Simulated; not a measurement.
Input of a run:

The input input.yaml:

```yaml
crystal:
  lattice:
    - [0.0, 2.995, 2.995]
    - [2.995, 0.0, 2.995]
    - [2.995, 2.995, 0.0]
  atoms:
    - { symbol: Bi, position: [0.0, 0.0, 0.0] }
    - { symbol: Se, position: [0.5, 0.5, 0.5] }
hamiltonian:
  xc: pbe
  pseudopotentials: { kind: paw }
kpoints:
  mp_grid: { grid: [8, 8, 8] }
scf:
  occupations: { method: gaussian, width: 0.026 }
output:
  forces: true
  stress: true
  eigenvalues: true
  write_density: true
  write_potential: true
  elf: true
  volumetric_format: npy
```

Potentials or basis: built-in PAW.

Command:

```sh
$ dft run input.yaml --threads 2 --pin off --max-ram 5632MiB --backend cpu --events-out ev --progress --plain --runs-dir out
```

Task: Predict the pressure.

Result: 5.9 GPa.

Task: Estimate the band gap on the k mesh.

Result: None (metal or under the smearing width).

Caveat: spin-orbit coupling is left out, which moves the levels of the heavy elements.

Timing: the PBE single point behind this (2 atoms in its input) needed 0.82 s of wall time on 2 threads of Intel Xeon 6975P-C (Granite Rapids), with a peak memory of 0.37 GiB. The host was shared, and the program was a development build.
